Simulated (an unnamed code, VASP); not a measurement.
# One calculation of TlCl, two programs

```xyz
2
Lattice="0.0000 2.7128 2.7128 2.7128 0.0000 2.7128 2.7128 2.7128 0.0000" Properties=species:S:1:pos:R:3 pbc="T T T"
Tl    0.0000    0.0000    0.0000
Cl    2.7128    2.7128    2.7128
```

Alike in both runs: functional LDA; k mesh 8 × 8 × 8; no spin polarisation.

The unnamed code relaxed the structure, and its values are those at the end. VASP's run is a single point on that final structure, the one shown.

|  | VASP | unnamed code |
| --- | --- | --- |
| version | VASP 6.6.1 | unnamed code |
| potentials or method | VASP PAW LDA potentials, release 64 (Tl_d, Cl) | scalar-relativistic, plane waves, PAW |
| plane-wave cutoff (eV) | 520 | 420 |
| occupations | gaussian, width 0.01 eV | fixed |
| valence electrons in the cell | 20 | 20 |

```csv
,VASP,unnamed code,unnamed code less VASP
gap on the k mesh at the Fermi level (eV),0.76,0.73,-0.032
least direct gap on the mesh (eV),0.76,0.73,-0.032
```

Caveats: spin-orbit coupling is left out, which as a rule narrows the gap of such compounds by several tenths of an eV. Expect the measured gap to be larger: semilocal functionals such as LDA lack the derivative discontinuity. A k mesh can miss the band edges.
